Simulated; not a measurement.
MnSe:

```xyz
2
Lattice="0.0000 2.7343 2.7343 2.7343 0.0000 2.7343 2.7343 2.7343 0.0000" Properties=species:S:1:pos:R:3 pbc="T T T"
Se    2.7343    2.7343    2.7343
Mn    0.0000    0.0000    0.0000
```

The cell is a database's computed one.

| Item | Value |
| --- | --- |
| Program | unnamed code |
| Task | single point |
| Functional | PBE |
| Potentials or basis | all-electron LAPW, scalar-relativistic |
| Cutoff | 232 eV (chosen from the basis error) |
| Basis error allowed | 0.001 eV/atom |
| k mesh | 8 × 8 × 8 |
| Occupations | fermi-dirac, width 0.05 eV |
| Spin | collinear spin, ferromagnetic start |
| Starting moments | [0.0, 4.0] μB |

On this cell: pressure -2.5 GPa; largest force zero by symmetry; net moment 4.71 μB per cell; site moments Se +0.12; Mn +4.42 μB; band gap on the k mesh none (metal or under the smearing width).

The same run follows on a disturbed copy (atoms moved at random, drawn with an rms of 0.05 Å):

```xyz
2
Lattice="0.0000 2.7343 2.7343 2.7343 0.0000 2.7343 2.7343 2.7343 0.0000" Properties=species:S:1:pos:R:3 pbc="T T T"
Se    2.7714    2.7681    2.6930
Mn   -0.0101   -0.0433    0.0388
```

What does the disturbed cell give?

The energy (extrapolated to zero smearing) moves by +8.0 meV/atom; pressure -2.1 GPa; largest force 0.262 eV/Å; net moment 4.71 μB per cell; site moments Se +0.12; Mn +4.39 μB; band gap on the k mesh none (metal or under the smearing width).

Forces in eV/Å, atoms in the order of the input:
```
Se  -0.100 -0.168  0.175
Mn   0.100  0.168 -0.175
```

Stress tensor (GPa, compression positive):
```
-2.28 -0.02  0.02
-0.02 -1.96  0.03
 0.02  0.03 -1.92
```

Caveats: a cell with one magnetic atom can't hold antiferromagnetic order, which such compounds often take; semilocal functionals often make such compounds metallic where correlation or magnetic order opens a gap, which also shifts bond lengths.

Cost: of two timed runs behind this (PBE single point; inputs of 2 atoms), the shorter needed 8.3 s of wall time and the longer 1.8 min, on 2 threads of Arm Neoverse V2. Launch command: `dft run input.yaml --threads 2 --pin off --max-ram 6144MiB --backend cpu --events-out ev --progress --plain --runs-dir out`. The hosts were shared with other jobs. The program was a development build.
